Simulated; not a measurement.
The system is TlCl.

```xyz
2
Lattice="3.8340 0.0000 0.0000 0.0000 3.8340 0.0000 0.0000 0.0000 3.8340" Properties=species:S:1:pos:R:3 pbc="T T T"
Tl    0.0000    0.0000    0.0000
Cl    1.9170    1.9170    1.9170
```

Program: an electronic-structure code. Alike in all runs: potentials or basis all-electron LAPW, scalar-relativistic; no spin polarisation; cell as given; k mesh 7 × 7 × 7; basis error allowed 0.001 eV/atom.

Question: Order these runs on this cell by their pressure, lowest first.
A. level LDA; cutoff (eV) 145; smearing fermi-dirac 0.05 eV
B. level PBE; cutoff (eV) 146; smearing gaussian 0.016 eV
C. level revPBE; cutoff (eV) 146; smearing fermi-dirac 0.05 eV

Answer: A (-3.2 GPa), B (1.3 GPa), C (2.9 GPa).

Timing: 3 timed runs behind this (inputs of 2 atoms) took 5.4 to 7.2 s of wall time each, on one thread of Arm Neoverse V1. The hosts were shared, and the program was a development build.
